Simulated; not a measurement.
# Li2CuO2 (Immm): one cell, many starting occupations (series 2)

DFT+U has many self-consistent solutions. How far apart do the states of Li2CuO2 (Immm) lie when only the starting occupations change? Cell and atoms stay fixed.

Method: DFT LDA+U (U_eff = 2 eV on Cu d), plane waves, PAW.

## 1. Starting point

Symmetry: Immm, No. 71, orthorhombic system. The conventional cell has a = 2.860 Å, b = 3.654 Å, c = 9.377 Å, α = 90.00°, β = 90.00°, γ = 90.00°. Li (site symmetry mm2) has 4 O at 1.94 to 1.97 Å as nearest neighbours. Cu (site symmetry mmm) has 4 O at 1.96 Å as nearest neighbours. Around O (site symmetry mm2) lie 4 Li at 1.94 to 1.97 Å and 2 Cu at 1.96 Å.

Structure file:

```xyz
5
Lattice="-1.4301 1.8272 4.6887 1.4301 -1.8272 4.6887 1.4301 1.8272 -4.6887" Properties=species:S:1:pos:R:3 pbc="T T T"
Li    0.0000    1.8272    2.6904
Li    1.4301    0.0000    1.9983
Cu    0.0000    1.8272    0.0000
O     0.0000    0.0000    3.3543
O     0.0000    0.0000    6.0231
```

Magnetic order typed: ferromagnetic.

The runs: random orbitals: single harmonics, second filling; random orbitals: fully mixed, first filling; random orbitals: single harmonics, first filling; random orbitals: fully mixed, one electron fewer; random orbitals: drawn by pairs, first filling.

An earlier series on this cell reached its lowest free state from «from atoms, symmetry kept, no search», perhaps among other starts.

## 2. Random orbitals: single harmonics, second filling

Input file input.yaml:

```yaml
crystal:
  lattice:
    - [-1.43011015, 1.82724019, 4.6887005]
    - [1.43011015, -1.82724019, 4.6887005]
    - [1.43011015, 1.82724019, -4.6887005]
  atoms:
    - { symbol: Li, position: [0.7869, 0.2869, 0.5] }
    - { symbol: Li, position: [0.2131, 0.7131, 0.5] }
    - { symbol: Cu, position: [0.5, 0.0, 0.5], spin: 1.0 }
    - { symbol: O, position: [0.3577, 0.3577, 0.0] }
    - { symbol: O, position: [0.6423, 0.6423, 0.0] }
basis:
  ecutwfc: 420
  ecutrho_ratio: 4
kpoints:
  mp_grid: { grid: [8, 8, 8] }
hamiltonian:
  xc: lda
  hubbard:
    sites:
      - { site: 2, l: d, u_eff: 2.0, starting_ns: [{ spin: up, occupation_matrix: s2up }, { spin: down, occupation_matrix: s2down }] }
    occupation_matrices:
      s2up:
        matrix:
          - [0.97, 0.0, 0.0, 0.0, 0.0]
          - [0.0, 0.97, 0.0, 0.0, 0.0]
          - [0.0, 0.0, 0.97, 0.0, 0.0]
          - [0.0, 0.0, 0.0, 0.97, 0.0]
          - [0.0, 0.0, 0.0, 0.0, 0.97]
      s2down:
        matrix:
          - [0.97, 0.0, 0.0, 0.0, 0.0]
          - [0.0, 0.97, 0.0, 0.0, 0.0]
          - [0.0, 0.0, 0.02, 0.0, 0.0]
          - [0.0, 0.0, 0.0, 0.97, 0.0]
          - [0.0, 0.0, 0.0, 0.0, 0.97]
    ns_hold: until_converged
scf:
  occupations: { method: gaussian, width: 0.05 }
  lower_state_search: "off"
  max_iter: 150
output:
  forces: true
  stress: true
  eigenvalues: true
  populations: true
  hubbard: { sites: [{ site: 2, l: d }] }
magnetization:
  spin_polarized: true
```

The typed matrices put 0.97 on the chosen orbitals and 0.02 on the others, and are held until the SCF converges, then released.

Started as:

```bash
$ dft run input.yaml --threads 4 --pin off --max-ram 6144MiB --backend cpu --events-out ev --progress --plain --runs-dir out
```

What it wrote (excerpt; [...] marks lines left out):

```text
Warning: RAYON_NUM_THREADS=4 ignored (pool sized by the plan → 4); use --threads N
[...]
Li: projections on atomic orbitals take those of the free atom 1s2 2s1, of charge +0.00 (hamiltonian.pseudopotentials.projection_atoms); the dataset's partial waves leave at most 8.9e-11 of an orbital's norm unspanned inside its sphere
Cu: projections on atomic orbitals take those of the free atom [Ne] 3s2 3p6 3d10 4s1, of charge +0.00 (hamiltonian.pseudopotentials.projection_atoms); the dataset's partial waves leave at most 2.0e-6 of an orbital's norm unspanned inside its sphere
O: projections on atomic orbitals take those of the free atom [He] 2s2 2p4, of charge +0.00 (hamiltonian.pseudopotentials.projection_atoms); the dataset's partial waves leave at most 1.9e-8 of an orbital's norm unspanned inside its sphere
[...]
Pseudopotentials: kind: paw
Pseudopotential: Li, paw, valence charge 3, recommended cutoff 420 eV (normal), Li.paw
Pseudopotential: Cu, paw, valence charge 19, recommended cutoff 420 eV (normal), Cu.paw
Pseudopotential: O, paw, valence charge 6, recommended cutoff 420 eV (normal), O.paw
Functional definition: SPW92
[...]
Crystal: 5 atoms, lattice volume = 49.009 Å³
Basis set: ecut = 420 eV, 949 PW (Γ), FFT grids on a1+a3, a2+a3, a3
Bands: 24, of which v1, the nominal top of the filled ones, is band 19 counted from 1 (18 counted from 0)
Symmetry: 8 space group operations
Space group: Immm (ITA 71), of the structure as read, at distance tolerance 3.7e-5 Å
Magnetic group: BNS 71.533 (UNI 631), of the structure as read, at distance tolerance 3.7e-5 Å
[...]
WARN: hamiltonian.hubbard: on 1 of 2 specified blocks the occupation matrix of this SCF's result fails the test of the specified filling. At site 2 ↓ (sites count from 0 in the list of atoms of the cell that this SCF solves) the least filled combination of the orbitals specified full has [...]
--- Forces (eV/Å), atoms counted from 1 ---
  atom   1  Li    -0.00000000     0.00000000     0.04246434
  atom   2  Li     0.00000000     0.00000000    -0.04246434
  atom   3  Cu     0.00000000     0.00000000     0.00000000
  atom   4  O     -0.00000000     0.00000000     0.04307989
  atom   5  O      0.00000000     0.00000000    -0.04307989
[...]
--- Stress (GPa, compression-positive) ---
       -6.123599       0.000000       0.000000
        0.000000      -3.700932      -0.000000
        0.000000      -0.000000      -8.087234
  P = ⅓ Tr σ = -5.9706 GPa (-59.706 kbar)
--- Band table (eV; the first three rows and the last of 190) ---
[... band rows left out ...]
[...]
Occupation matrices written to <dir>
--- Löwdin populations: 5 sites ---
  site symbol       q [e]    m [muB]
     0     Li      2.2934    -0.0011
     1     Li      2.2934    -0.0011
     2     Cu     17.9938     0.4887
     3      O      7.0732     0.2527
     4      O      7.0732     0.2527
  spilling = 0.007376 (of n_electrons = 37.000000)
--- Occupation matrices: 1 shell (run DFT+U table (all-electron-ortho-atomic); ε = 3.13e-4) ---
  Cu2 d_3D: site group D2h (mmm)
  Cu2 d_3D up     Tr n = 4.9557  λ = 0.968 0.993 0.997 0.998 0.999  [x2-y2 0.86 Ag(1.00) | xz 1.00 B2g(1.00) | z2 0.86 Ag(1.00) | xy 1.00 B1g(1.00) | yz 1.00 B3g(1.00)]
  Cu2 d_3D dn     Tr n = 4.4446  λ = 0.488 0.963 0.997 0.998 0.999  [xz 1.00 B2g(1.00) | x2-y2 0.86 Ag(1.00) | z2 0.86 Ag(1.00) | xy 1.00 B1g(1.00) | yz 1.00 B3g(1.00)]
  specified occupation → Cu2 d_3D up: matrix, ‖Δ‖_F = 0.0541, Tr Δ = -0.1057, displaced = 0.0550, d_λ = 0.0541; orbital distance = 0.0000
  specified occupation → Cu2 d_3D dn: matrix, ‖Δ‖_F = 1.0919, Tr Δ = -0.5446, displaced = 0.7619, d_λ = 0.4701; orbital distance = 1.4142
  Tr n, λ and their labels are of the run-group-symmetrised matrices; stabiliser: 8 of 16 elements of G0×{1,Θ} (closed), max defect 2.3e-15 at τ = 6.6e-5
```

Run time: 18 s. Hardware: 4 threads of Arm Neoverse V1, shared host; peak memory 0.54 GiB.

Result: a gap on the mesh of 0.09 eV, pressure -6.0 GPa, moments in spheres Cu 0.56; O 0.20 μB, largest force component 0.04 eV/Å, 8 symmetry operations imposed. The program reports that the typed filling wasn't kept.

How the shells are filled (orbitals counted by the eigenvalues of the occupation matrices):

| shell | channel | electrons | over 0.8 | 0.2 to 0.8 | under 0.2 |
| --- | --- | --- | --- | --- | --- |
| Cu 3d (atom 3) | up | 4.96 | 5 | 0 | 0 |
| Cu 3d (atom 3) | down | 4.44 | 4 | 1 | 0 |

## 3. Random orbitals: fully mixed, first filling

input.yaml: that of step 2 with these lines changed.

```diff
@@ -31,8 +31,8 @@
         matrix:
-          - [0.97, 0.0, 0.0, 0.0, 0.0]
-          - [0.0, 0.97, 0.0, 0.0, 0.0]
-          - [0.0, 0.0, 0.02, 0.0, 0.0]
-          - [0.0, 0.0, 0.0, 0.97, 0.0]
-          - [0.0, 0.0, 0.0, 0.0, 0.97]
-    ns_hold: until_converged
+          - [0.83278, 0.02167, 0.31778, -0.06139, -0.07944]
+          - [0.02167, 0.96658, -0.05018, 0.00969, 0.01254]
+          - [0.31778, -0.05018, 0.2341, 0.14216, 0.18398]
+          - [-0.06139, 0.00969, 0.14216, 0.94254, -0.03554]
+          - [-0.07944, 0.01254, 0.18398, -0.03554, 0.92401]
+    ns_hold: { iters: 5 }
 scf:
```

The typed matrices put 0.97 on the chosen orbitals and 0.02 on the others, and are held for 5 cycles.

Started as:

```bash
$ dft run input.yaml --threads 4 --pin off --max-ram 6144MiB --backend cpu --events-out ev --progress --plain --runs-dir out
```

What it wrote (excerpt; [...] marks lines left out):

```text
Warning: crystal.symmetry: narrowed to the stabiliser of the occupation matrices — unitary ops 8 → 2; lowered by the specified shell (site 2, l: d); largest admitted image defect 4.4e-16, smallest excluded 3.7e-1 — at a splitting's scale: the group the occupation matrices' own texture admits
Warning: RAYON_NUM_THREADS=4 ignored (pool sized by the plan → 4); use --threads N
[...]
Li: projections on atomic orbitals take those of the free atom 1s2 2s1, of charge +0.00 (hamiltonian.pseudopotentials.projection_atoms); the dataset's partial waves leave at most 8.9e-11 of an orbital's norm unspanned inside its sphere
Cu: projections on atomic orbitals take those of the free atom [Ne] 3s2 3p6 3d10 4s1, of charge +0.00 (hamiltonian.pseudopotentials.projection_atoms); the dataset's partial waves leave at most 2.0e-6 of an orbital's norm unspanned inside its sphere
O: projections on atomic orbitals take those of the free atom [He] 2s2 2p4, of charge +0.00 (hamiltonian.pseudopotentials.projection_atoms); the dataset's partial waves leave at most 1.9e-8 of an orbital's norm unspanned inside its sphere
[...]
[... 1 set-up line as earlier in the session ...]
[...]
WARN: hamiltonian.hubbard: on 1 of 2 specified blocks the occupation matrix of this SCF's result fails the test of the specified filling. At site 2 ↓ (sites count from 0 in the list of atoms of the cell that this SCF solves) the least filled combination of the orbitals specified full has [...]
        0.000007      -3.700904       0.000005
        0.000001       0.000004      -8.087213
  P = ⅓ Tr σ = -5.9706 GPa (-59.706 kbar)
--- Band table (eV; the first three rows and the last of 520) ---
[... band rows left out ...]
[...]
Occupation matrices written to <dir>
--- Löwdin populations: 5 sites ---
  site symbol       q [e]    m [muB]
     0     Li      2.2934    -0.0011
     1     Li      2.2934    -0.0011
     2     Cu     17.9938     0.4887
     3      O      7.0732     0.2527
     4      O      7.0732     0.2527
  spilling = 0.007376 (of n_electrons = 37.000000)
--- Occupation matrices: 1 shell (run DFT+U table (all-electron-ortho-atomic); ε = 6.03e-4) ---
  Cu2 d_3D: site group D2h (mmm)
  Cu2 d_3D up     Tr n = 4.9557  λ = 0.968 0.993 0.997 0.998 0.999  [x2-y2 0.86 Ag(1.00) | xz 1.00 B2g(1.00) | z2 0.86 Ag(1.00) | 2× yz 0.50 B1g(0.50)]
  Cu2 d_3D dn     Tr n = 4.4446  λ = 0.488 0.963 0.997 0.998 0.999  [xz 1.00 B2g(1.00) | x2-y2 0.86 Ag(1.00) | z2 0.86 Ag(1.00) | 2× yz 0.50 B1g(0.50)]
  specified occupation → Cu2 d_3D up: matrix, ‖Δ‖_F = 0.0541, Tr Δ = -0.1057, displaced = 0.0550, d_λ = 0.0541; orbital distance = 0.0000
  specified occupation → Cu2 d_3D dn: matrix, ‖Δ‖_F = 1.0873, Tr Δ = -0.5446, displaced = 0.7576, d_λ = 0.4701; orbital distance = 1.4117
  Tr n, λ and their labels are of the run-group-symmetrised matrices; stabiliser: 8 of 16 elements of G0×{1,Θ} (closed), max defect 9.8e-7 at τ = 1.3e-4
```

It took 24 s on 4 threads of Arm Neoverse V1, shared host; peak memory 0.85 GiB.

End state: a gap on the mesh of 0.09 eV, pressure -6.0 GPa, moments in spheres Cu 0.56; O 0.20 μB, largest force component 0.04 eV/Å, 2 symmetry operations imposed. The program reports that the typed filling wasn't kept.

How the shells are filled (orbitals counted by the eigenvalues of the occupation matrices):

| shell | channel | electrons | over 0.8 | 0.2 to 0.8 | under 0.2 |
| --- | --- | --- | --- | --- | --- |
| Cu 3d (atom 3) | up | 4.96 | 5 | 0 | 0 |
| Cu 3d (atom 3) | down | 4.44 | 4 | 1 | 0 |

(Continued in part 2 of 2.)
